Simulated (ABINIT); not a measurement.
Runs of ABINIT 10.8.3 (patched build) on TiPd. It takes space group Pm-3m (No. 221, cubic). Conventional cell: a = 3.180 Å, b = 3.180 Å, c = 3.180 Å, α = 90.00°, β = 90.00°, γ = 90.00°. Pd (site symmetry m-3m) has 8 Ti at 2.75 Å as nearest neighbours. Ti (site symmetry m-3m) has 8 Pd at 2.75 Å as nearest neighbours. 

```tsv
task	cell	k mesh	cutoff (eV)	smearing	cell freedom (optcell)	optimiser (ionmov)	cutoff smearing ecutsm (Ha)	force stop (Ha/bohr)	bands in the sums	gap on the mesh (eV)	pressure (GPa)
relaxation of cell and atoms	relaxed	6 × 6 × 6	1143	fermi-dirac 0.05 eV	2	2	0.5	2e-05	-	none	0.0
optical spectrum	as given	12 × 12 × 12, shifted	1034	gaussian 0.2 eV	-	-	-	-	23	-	-7.2
single point	as given	6 × 6 × 6	1034	fermi-dirac 0.05 eV	-	-	-	-	-	none	(a)
optical spectrum	as given	12 × 12 × 12, shifted	1034	cold (ABINIT) 0.1 eV	-	-	-	-	23	-	-7.3
```

Alike in all rows: level PBEsol; potentials or basis PseudoDojo NC SR PBEsol v0.4.1 standard; no spin polarisation.

**Question.** Fill in the values left out.

**Answer.** (a) -7.7.

Caveats: the intraband (Drude) term is left out (some runs); spectra need much finer meshes, so this one isn't converged (some runs).

A k mesh can miss the band edges, and the runs leave out spin-orbit coupling on Pd.

A gap of «none» marks a metal or a gap under the smearing width.

Not every run made on this cell is shown here.

Run times: 4 timed runs behind this (inputs of 2 atoms) took 25 s to 3.5 min of wall time each, on 1 to 4 threads or MPI ranks of AMD EPYC 9R45 (Zen 5) or Intel Xeon 6975P-C (Granite Rapids). Among them: PBEsol single point, 25 s on one thread; PBEsol cell relaxation, 48 s on 4 MPI ranks. This isn't a like-for-like benchmark. The hosts were shared, so the times are rough.
